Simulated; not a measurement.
A run of the program is set up as follows.

input.yaml

```yaml
crystal:
  lattice:
    - [4.1681106533, 0.0, 0.0]
    - [-2.0840553266, 3.6096897115, 0.0]
    - [0.0, 0.0, 6.83999007]
  atoms:
    - { symbol: In, position: [0.3333333333, 0.6666666667, 0.00019625] }
    - { symbol: In, position: [0.6666666667, 0.3333333333, 0.50019625] }
    - { symbol: P, position: [0.3333333333, 0.6666666667, 0.37480475] }
    - { symbol: P, position: [0.6666666667, 0.3333333333, 0.87480475] }
hamiltonian:
  xc: pbe
  pseudopotentials: { kind: paw_fr }
magnetization:
  noncollinear: true
  spin_orbit: true
kpoints:
  mp_grid: { grid: [7, 7, 4] }
  band_path:
    path:
      - [[0.0, 0.0, 0.0], [0.5, 0.0, 0.0], [0.3333333333, 0.3333333333, 0.0], [0.0, 0.0, 0.0], [0.0, 0.0, 0.5], [0.5, 0.0, 0.5], [0.3333333333, 0.3333333333, 0.5], [0.0, 0.0, 0.5]]
      - [[0.5, 0.0, 0.5], [0.5, 0.0, 0.0]]
      - [[0.3333333333, 0.3333333333, 0.0], [0.3333333333, 0.3333333333, 0.5]]
    npoints: 14
scf:
  occupations: { method: fermi_dirac, width: 0.05 }
  n_extra_bands: 10
output:
  forces: true
  stress: true
  eigenvalues: true
  fatbands: false
```

Potentials or basis: built-in PAW.

The run is started by

```bash
$ dft run input.yaml --threads 2 --pin off --max-ram 5120MiB --backend cpu --events-out ev --progress --plain --runs-dir out
```

(1) Predict the band gap along the path.

(2) What does it give for the band gap on the k mesh?

(3) Estimate the pressure.

## Answers

(1) 0.63 eV, direct.

(2) 0.63 eV, direct.

(3) 1.7 GPa.

The PBE band structure with spin-orbit coupling behind this (4 atoms in its input) needed 67 s on 2 threads of Arm Neoverse V1, with a peak memory of 0.83 GiB. The host was shared, and the program was a development build.
